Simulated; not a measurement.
EuGe3Ir:

```xyz
5
Lattice="-2.2362 2.2362 5.0674 2.2362 -2.2362 5.0674 2.2362 2.2362 -5.0674" Properties=species:S:1:pos:R:3 pbc="T T T"
Ir    0.0000    0.0000    3.5240
Eu    0.0000    0.0000    0.0036
Ge    0.0000    0.0000    5.9226
Ge    0.0000    2.2362    2.4838
Ge    2.2362    0.0000    2.4838
```

The cell is a database's computed one.

Base run:

```yaml
Program: an electronic-structure code
Functional: PBEsol
Potentials_or_basis: built-in PAW
Cutoff: 420 eV
Density_cutoff: 1680 eV
k_mesh: 8 × 8 × 8
Occupations: fermi-dirac, width 0.05 eV
Spin: collinear spin, ferromagnetic start
Starting_moments: "[0.6, 7.0, 0.0, 0.0, 0.0] μB"
```

Its results: band gap on the k mesh none (metal or under the smearing width); pressure -4.7 GPa; net moment 6.74 μB per cell; site moments Ir -0.03; Eu +6.69; Ge -0.01 μB; largest force 0.143 eV/Å.

Question: After a change of settings the same cell gave: band gap on the k mesh none (metal or under the smearing width); pressure -2.7 GPa; net moment 6.79 μB per cell; site moments Ir -0.04; Eu +6.76; Ge -0.01 μB; largest force 0.128 eV/Å. Which change was it?
A. functional from PBEsol to LDA
B. functional from PBEsol to r2SCAN; cutoff from 420 eV to 500 eV; density cutoff from 1680 eV to 2000 eV
C. functional from PBEsol to BLYP

Answer: B.

Caveats: without U or exact exchange the f levels are misplaced, which can close gaps and shift moments and volumes; the PAW data sets come from PBE, with cores solved anew for the run's functional, which leaves a small shift of forces and pressure; the magnetic or orbital state may not be the lowest (some runs).

Not every run made on this cell is shown here.

Wall time of the runs with 5 atoms in the input: PBEsol single point, 47 s; BLYP band structure, 96 s; LDA band structure, 1.7 min; r2SCAN band structure, 4.6 min. They ran on 2 threads of various AMD EPYC, Arm Neoverse and Intel Xeon processors. Launch command: `dft run input.yaml --threads 2 --pin off --max-ram 5632MiB --backend cpu --events-out ev --progress --plain --runs-dir out`. This isn't a like-for-like benchmark. The hosts were shared, so the times are rough. The program was a development build.
